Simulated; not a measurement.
NaNbN2: frozen-core PAW against all-electron methods

```yaml
crystal:
  lattice:
    - [1.57207, 0.90763, 5.64426]
    - [-1.57207, 0.90763, 5.64426]
    - [0.00000, -1.81527, 5.64426]
  atoms:
    - { symbol: Na, position: [0.50000, 0.50000, 0.50000] }
    - { symbol: Nb, position: [0.00000, 0.00000, 0.00000] }
    - { symbol: N, position: [0.73215, 0.73215, 0.73215] }
    - { symbol: N, position: [0.26785, 0.26785, 0.26785] }
```

Atom numbers follow the list: Na1, Nb2, N3, N4.

The cell is the one relaxed in the Materials Project (mp-7017), not relaxed further here; entries there can be hypothetical.

Methods: DFT, r2SCAN, PAW with the program's default frozen-core files, scalar-relativistic; DFT, r2SCAN, all-electron LAPW, scalar-relativistic.

For PAW: a Γ-centred 11×11×11 k mesh, Fermi–Dirac smearing of 0.03 eV, cutoff 500 eV, no spin polarisation; the PAW files were made with PBE, and the program remakes their frozen cores for this functional. LAPW targets a basis error of 1 meV/atom. The runs share mesh, smearing and spin set-up. Plane-wave (PAW) pressures include the program's estimate of the Pulay term.

Stress and pressure are positive in compression.

Levels count from the top of the valence band.

PAW results:

```csv
quantity,PAW
pressure (GPa),-4.24
stress xx (GPa),-4.55
stress zz (GPa),-3.63
"force on N3, z (eV/Å)",-0.504
band gap (eV),1.235
highest filled level at S0 (eV),-1.269
lowest empty level at S0 (eV),1.996
highest filled level at H0 (eV),-1.236
lowest empty level at H0 (eV),1.992
highest filled level at T (eV),-0.063
lowest empty level at T (eV),1.558
```

Problem. What does full-potential LAPW give for the same quantities?

Solution. 
```json
{"quantity": "pressure (GPa)", "LAPW": "-4.23"}
{"quantity": "stress xx (GPa)", "LAPW": "-4.53"}
{"quantity": "stress zz (GPa)", "LAPW": "-3.64"}
{"quantity": "force on N3, z (eV/Å)", "LAPW": "-0.500"}
{"quantity": "band gap (eV)", "LAPW": "1.236"}
{"quantity": "highest filled level at S0 (eV)", "LAPW": "-1.267"}
{"quantity": "lowest empty level at S0 (eV)", "LAPW": "1.997"}
{"quantity": "highest filled level at H0 (eV)", "LAPW": "-1.234"}
{"quantity": "lowest empty level at H0 (eV)", "LAPW": "1.994"}
{"quantity": "highest filled level at T (eV)", "LAPW": "-0.063"}
{"quantity": "lowest empty level at T (eV)", "LAPW": "1.559"}
```

Run times: of two timed runs behind this (inputs of 4 atoms), the shorter took 64 s of wall time and the longer 2.3 min, on one thread of Arm Neoverse V1. Launch command: `dft run input.yaml --threads 1 --pin off --max-ram 4096MiB --backend cpu --events-out ev --progress --plain --runs-dir out`. The hosts were shared, so the times are rough. The program was a development build.
